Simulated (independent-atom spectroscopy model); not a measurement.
Microprobe k-ratios of BaGaSnH

Material: BaGaSnH, density 5.478 g/cm³ (from a cell in the Crystallography Open Database). k-ratios are calculated against notional pure-element standards by Monte Carlo with 8000 tracks; absorption is included, secondary fluorescence is not, and H to Be give no line.

Beam 20 keV at normal incidence, take-off angle 40°.

```
 line  mass share (%)  k-ratio  k / mass fraction  escaping fraction  mean depth (nm)
Ba Lα            42.0    0.362               0.86               0.80              460
Ga Kα            21.3    0.224               1.05               0.95              370
Sn Lα            36.3    0.345               0.95               0.81              480
```

Run: 1.0 s of CPU time on 1 thread of Intel(R) Xeon(R) Processor @ 2.60GHz (shared host), peak memory 0.87 GiB. The time includes the standards where they had not yet been cached.
